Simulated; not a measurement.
**LDA, PBE, PBEsol and r²SCAN on WC**

```
W C
1.0
     2.90050    0.00000    0.00000
    -1.45025    2.51191    0.00000
     0.00000    0.00000    2.82900
W C
1 1
Direct
  0.00000 0.00000 0.00000
  0.66667 0.33333 0.50000
```

Atoms are numbered in the order listed.

Conventional cell: a = 2.901 Å, b = 2.901 Å, c = 2.829 Å, α = 90.00°, β = 90.00°, γ = 120.00°. W (atom 1) has 6 C at 2.19 Å as nearest neighbours. C (atom 2) is surrounded by 6 W at 2.19 Å.

The cell comes from COD entry 2102244, which wasn't checked; take it as a given geometry.

Spin–orbit coupling is left out, though it moves levels of the heavy atoms by tenths of an eV or more.

One fixed cell is solved with several functionals by LAPW (all electrons), scalar-relativistically. A positive pressure means that the functional wants a larger cell.

The runs use a Γ-centred 13×13×12 k mesh, Fermi–Dirac smearing of 0.05 eV, basis error target 1 meV/atom, no spin polarisation.

Question: One of the runs gave P (GPa) = -7.22, lowest level at Γ above −25 eV, from the valence-band top or, without a gap, the Fermi level (eV) = -14.36. Which setting was it?
A. PBEsol
B. r²SCAN
C. PBE
D. LDA

Answer: D. The full set:
```tsv
setting	P (GPa)	lowest level at Γ above −25 eV, from the valence-band top or, without a gap, the Fermi level (eV)
PBE	8.47	-14.51
LDA	-7.22	-14.36
PBEsol	-0.77	-14.48
r²SCAN	4.34	-15.30
```

Cost: 4 timed runs behind this (inputs of 2 atoms) took 55 to 66 s of wall time each, on one thread of Arm Neoverse V1 or Arm Neoverse V2. Launch command: `dft run input.yaml --threads 1 --pin off --max-ram 2048MiB --backend cpu --events-out ev --progress --plain --runs-dir out`. The hosts were shared with other jobs. The program was a development build.
